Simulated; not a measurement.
## MgRh: one input, then a changed one

Structure from Materials Project entry mp-1172 (possibly hypothetical), not relaxed further.

First run: DFT, r2SCAN, all-electron LAPW, non-relativistic.

Command: `dft run input.yaml --threads 1 --pin off --max-ram 2048MiB --backend cpu --events-out ev --progress --plain --runs-dir out` The run took 30 s on 1 thread of Arm Neoverse V1, with other jobs on the host, peak memory 0.48 GiB.

```yaml
crystal:
  lattice:
    - [3.08685098, 0.0, 0.0]
    - [0.0, 3.08685098, 0.0]
    - [0.0, 0.0, 3.08685098]
  atoms:
    - { symbol: Mg, position: [0.0, 0.0, 0.0] }
    - { symbol: Rh, position: [0.5, 0.5, 0.5] }
kpoints:
  mp_grid: { grid: [12, 12, 12] }
  band_path:
    path:
      - [0.0, 0.0, 0.0]
      - [0.0, 0.5, 0.0]
      - [0.5, 0.5, 0.0]
      - [0.0, 0.0, 0.0]
      - [0.5, 0.5, 0.5]
      - [0.0, 0.5, 0.0]
      - [0.5, 0.5, 0.5]
      - [0.5, 0.5, 0.0]
    npoints: 5
scf:
  occupations: { method: fermi_dirac, width: 0.05 }
hamiltonian:
  xc: r2scan
  pseudopotentials:
    kind: all_electron
    lapw: { basis_error: 0.00025 }
    relativity: none
output:
  forces: true
  stress: true
  eigenvalues: true
```

Result: converged; pressure 3.56 GPa; 7 SCF iterations.

Spin polarisation is left out, and whether a magnetic state lies lower isn't shown here.

The input is then changed:

```diff
@@ -8,5 +8,5 @@
     - { symbol: Rh, position: [0.5, 0.5, 0.5] }
 kpoints:
-  mp_grid: { grid: [12, 12, 12] }
+  mp_grid: { grid: [4, 4, 4] }
   band_path:
     path:
@@ -22,4 +22,5 @@
 scf:
   occupations: { method: fermi_dirac, width: 0.05 }
+  mixing: { algorithm: broyden, beta: 0.3, ndim: 2 }
 hamiltonian:
   xc: r2scan
@@ -28,4 +29,5 @@
     lapw: { basis_error: 0.00025 }
     relativity: none
+  hubbard: { sites: [{ species: Rh, l: d, u_eff: 6.0 }], double_counting: fll }
 output:
   forces: true
```

What does the second run give?

It converged; pressure -0.31 GPa; 21 SCF iterations.
